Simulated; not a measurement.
Crystal: BaBrF.

```xyz
6
Lattice="4.5080 0.0000 0.0000 0.0000 4.5080 0.0000 0.0000 0.0000 7.4410" Properties=species:S:1:pos:R:3 pbc="T T T"
Ba    0.0000    2.2540    6.0190
Ba    2.2540    0.0000    1.4220
Br    0.0000    2.2540    2.6066
Br    2.2540    0.0000    4.8344
F     2.2540    2.2540    0.0000
F     0.0000    0.0000    0.0000
```

```yaml
Program: an electronic-structure code
Task: single point
Functional: PBEsol
Potentials_or_basis: all-electron LAPW, scalar-relativistic
Cutoff: 215 eV (chosen from the basis error)
Basis_error_allowed: 0.001 eV/atom
k_mesh: 6 × 6 × 4
Occupations: fermi-dirac, width 0.05 eV
Spin: no spin polarisation
```

On this cell: pressure -1.3 GPa; largest force 0.065 eV/Å; band gap on the k mesh 4.72 eV, direct.

The same run follows on a disturbed copy (atoms moved at random, drawn with an rms of 0.05 Å):

```
Ba Br F
1.0
     4.50800    0.00000    0.00000
     0.00000    4.50800    0.00000
     0.00000    0.00000    7.44100
Ba Br F
2 2 2
Direct
  0.99408 0.50135 0.80663
  0.48884 0.00487 0.18929
  0.00069 0.51137 0.35250
  0.49461 0.99480 0.64741
  0.48349 0.49941 0.00807
  0.00550 0.00049 0.99581
```

Problem. What does the disturbed cell give?

Solution. The energy moves by +3.9 meV/atom; pressure -1.2 GPa; largest force 0.262 eV/Å; band gap on the k mesh 4.69 eV, direct.

Forces in eV/Å, atoms in the order of the input:
```
Ba  -0.014 -0.029  0.127
Ba   0.135 -0.033  0.036
Br  -0.090 -0.081 -0.019
Br   0.021  0.073  0.063
F    0.141  0.047 -0.216
F   -0.192  0.024  0.009
```

Stress tensor (GPa, compression positive):
```
-1.24  0.01  0.00
 0.01 -1.31 -0.12
 0.00 -0.12 -1.04
```

Caveats: spin-orbit coupling is left out, which moves the levels of the heavy elements.

A k mesh can miss the band edges.

Of two timed runs behind this (PBEsol single point; inputs of 6 atoms), the shorter needed 19 s of wall time and the longer 1.8 min, on 4 threads of AMD EPYC 7R43 (Zen 3). Launch command: `dft run input.yaml --threads 4 --pin off --max-ram 12288MiB --backend cpu --events-out ev --progress --plain --runs-dir out`. The hosts were shared, and the program was a development build.
